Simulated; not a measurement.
# SCF settings study, CaO

System: CaO, a measured crystal structure (space group Fm-3m); the cell holds 2 atoms. Source: COD entry 9006744, which need not be the ambient phase.

```xyz
2
Lattice="0.0000 2.5045 2.5045 2.5045 0.0000 2.5045 2.5045 2.5045 0.0000" Properties=species:S:1:pos:R:3 pbc="T T T"
Ca    0.0000    0.0000    0.0000
O     2.5045    2.5045    2.5045
```

Numbers behind element symbols give the atom's place in this list.

The calculation used DFT, PBE, PAW, plane waves, scalar-relativistic (development build ahead of 0.2.0).

```yaml
Plane-wave_cutoff: 420 eV
k-point_mesh: 7×7×7 (Γ-centred)
Occupations: Fermi–Dirac smearing, 0.02 eV
Spin: off
```

The starting density is a sum of atomic densities corrected by a trained network, so it is already close to self-consistency.

Gaps of semilocal functionals run low against measured ones.

The run was started with:
```sh
dft run input.yaml --threads 2 --pin off --max-ram 5120MiB --backend cpu --events-out ev --progress --plain --runs-dir out
```

Machine: 2 threads of Intel(R) Xeon(R) Processor @ 2.50GHz (Skylake/Cascade Lake), on a shared host.

One run per row. The search for lower states is off throughout, and rows that name a mixer don't switch to direct minimisation unless they say so. “A, then B” is a new run with the settings A changed by B. Counts include iterations that the program adds to test a close or to solve more bands, and some failed runs stop two short of their limit.

```tsv
settings	iteration limit	outcome	wall time (s)	result against the default run
default SCF settings	default	converged in 7 iterations	0.92	reference
Broyden, β 0.9, history 3, no preconditioner	50	converged in 7 iterations	1.1	the same free energy
tetrahedron occupations	50	converged in 7 iterations	1	free energy unchanged, zero-width estimate unchanged
Broyden, β 1.0, history 2, no preconditioner	50	converged in 7 iterations	1	the same free energy
Fermi–Dirac width 0.003 eV, no switch to direct minimisation	50	converged in 7 iterations	1.1	free energy unchanged, zero-width estimate unchanged
fixed occupations	50	converged in 7 iterations	0.99	free energy unchanged, zero-width estimate unchanged
Anderson, β 0.02, history 4, no preconditioner	50	converged in 8 iterations	0.94	the same free energy
linear mixing, β 0.3, no preconditioner	50	converged in 9 iterations	1.1	the same free energy
iteration limit 10	10	converged in 7 iterations	1	the same free energy
misspelt key scf.mixing.betta	default	input refused	0.09	YAML parse error: error: line 19 column 13: unknown field `betta`, expected one of algorithm, preconditioner, beta, beta_mag, beta_mag_transverse, tau, ndim, q_tf, eps_inf, rho_ref, vacuum_switching, restart, globalisation, [...]
```

With the default settings (MSR1 mixing, preconditioner none) the run converges, with a gap of 3.73 eV on the k-mesh. At the default threshold and band count the same state takes 7 iterations at best (“default SCF settings”) and 9 at worst (“linear mixing, β 0.3, no preconditioner”). 1 of 10 runs gave no result.
